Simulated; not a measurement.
## MnRh under changes of volume

One of the cells (14.103 Å³/atom); the others are scaled copies at fixed shape and fractional positions:

```xyz
2
Lattice="3.0440 0.0000 0.0000 0.0000 3.0440 0.0000 0.0000 0.0000 3.0440" Properties=species:S:1:pos:R:3 pbc="T T T"
Rh    1.5220    1.5220    1.5220
Mn    0.0000    0.0000    0.0000
```

* Program: an electronic-structure code
* Functional: PBE0
* Potentials or basis: built-in PAW
* Cutoff: 420 eV (not typed: the program's choice for these potentials)
* k mesh: 6 × 6 × 6
* Occupations: fermi-dirac, width 0.05 eV
* Spin: collinear spin, ferromagnetic start
* Starting moments: [0.6, 4.0] μB

```tsv
volume (Å³/atom)	energy over the lowest point (meV/atom)	pressure (GPa)
13.257	?	?
13.539	31.50	12.2
13.821	13.94	7.8
14.103	3.67	3.9
14.385	0.00	0.4
14.667	2.10	-2.7
14.949	9.42	-5.5
```

**Question.** What does the run at 13.257 Å³/atom give?

**Answer.** Energy over the lowest point 57.40 meV/atom; pressure 17.2 GPa.

Worked out: A Birch-Murnaghan fit of order 3 (a polynomial in V^(-2/3)) to the other rows has its minimum at 14.42 Å³/atom with B0 = V·E''(V) = 167 GPa and B' = 4.9. It gives 57.31 meV/atom at 13.257 Å³/atom, against the run's 57.40, and -dE/dV = 17.2 GPa, against 17.2.

Energies are extrapolated to zero smearing.

Caveats: the magnetic or orbital state may not be the lowest; the PAW data sets come from PBE, with cores solved anew for the run's functional, which leaves a small shift of forces and pressure; the thresholds are loose for stress.

Time and hardware: 7 timed runs behind this (PBE0 single point; inputs of 2 atoms) took 37 to 60 s of wall time each (median 49 s), on one NVIDIA H100 GPU, with 2 threads of AMD EPYC 7R13 (Zen 3). The hosts were shared, so the times are rough. The program was a development build.
